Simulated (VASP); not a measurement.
Input of a VASP 6.6.1 run:

INCAR

```
SYSTEM = WN2
PREC = Accurate
ENCUT = 520
EDIFF = 1E-7
ISMEAR = -1
SIGMA = 0.05
LREAL = .FALSE.
LASPH = .TRUE.
NELM = 100
ALGO = Normal
ISIF = 2
LWAVE = .FALSE.
LCHARG = .FALSE.
GGA = PE
NBANDS = 19
```

KPOINTS

```
Automatic mesh
0
G
  11 11 11
  0 0 0
```

Contents of POSCAR:

```
WN2
1.0
    1.4450000000      0.8342711390      5.4666666667
   -1.4450000000      0.8342711390      5.4666666667
    0.0000000000     -1.6685422780      5.4666666667
W N
1 2
Direct
   -0.0029030000      0.0017430000     -0.0075390000
    0.8241960000      0.8293080000      0.8141880000
    0.1678260000      0.1682490000      0.1934060000
```

Potentials or basis: VASP PAW PBE potentials, release 64 (W_sv, N).

Run with:

```bash
$ cat potpaw_PBE.64/W_sv/POTCAR potpaw_PBE.64/N/POTCAR > POTCAR
$ mpirun -np 1 vasp_std > vasp.out
```

(1) What does it give for the largest force?

(2) Predict the pressure.

(3) Estimate the band gap on the k mesh.

## Answers

(1) 0.778 eV/Å.

(2) -19.1 GPa.

(3) none (metal or under the smearing width).

The PBE single point behind this (3 atoms in its input) took 19 min on one MPI rank of AMD EPYC 9R45 (Zen 5). The host was shared, so the time is rough.
